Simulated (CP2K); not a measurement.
## Ag2O under changes of volume

One of the cells (14.889 Å³/atom); the others are scaled copies at fixed shape and fractional positions:

```xyz
3
Lattice="3.2155 0.0000 0.0000 -1.6077 2.7847 0.0000 0.0000 0.0000 4.9885" Properties=species:S:1:pos:R:3 pbc="T T T"
Ag    0.0000    1.8565    3.5549
Ag    1.6077    0.9282    1.4336
O     0.0000    0.0000    0.0000
```

The cell comes from a database or a generator and needn't be the stable form of this composition.

```yaml
Program: CP2K 2026.2
Functional: PBE
Potentials_or_basis: POTENTIAL_UZH Ag GTH-PBE-q11, O GTH-PBE-q6; TZVP-MOLOPT-PBE-GTH basis
Density_cutoff: 8163 eV
k_mesh: 10 × 10 × 6
Occupations: fermi-dirac, width 0.05 eV
Spin: no spin polarisation
```

| volume (Å³/atom) | energy over the lowest point (meV/atom) | pressure (GPa) | largest force (eV/Å) |
| --- | --- | --- | --- |
| 13.996 | 13.94 | 6.5 | 0.236 |
| 14.294 | 4.63 | 3.7 | 0.162 |
| 14.591 | 0.18 | 1.2 | 0.093 |
| 14.889 | 0.00 | -0.9 | 0.027 |
| 15.187 | ? | ? | ? |
| 15.485 | 10.65 | -4.5 | 0.093 |
| 15.783 | 20.41 | -5.9 | 0.148 |

Task: What does the run at 15.187 Å³/atom give?

Result: Energy over the lowest point 3.58 meV/atom; pressure -2.8 GPa; largest force 0.035 eV/Å.

Worked out: A Birch-Murnaghan fit of order 3 (a polynomial in V^(-2/3)) to the other rows has its minimum at 14.75 Å³/atom with B0 = V·E''(V) = 107 GPa and B' = 5.6 at fixed shape and positions, which overstates the stiffness. It gives 3.68 meV/atom at 15.187 Å³/atom, against the run's 3.58, and -dE/dV = -2.9 GPa, against -2.8.

Energies are extrapolated to zero smearing.

Caveats: the basis of atomic orbitals isn't converged, which shifts pressures, moduli and gaps.

Cost: 7 timed runs behind this (PBE single point; inputs of 3 atoms) needed 1.8 to 3.7 min of wall time each (median 2.5 min), on one thread of Arm Neoverse V1. Launch command: `OMP_NUM_THREADS=1 cp2k.psmp -i ag2o_eos.inp -o ag2o_eos.out`. The hosts were shared, so the times are rough.
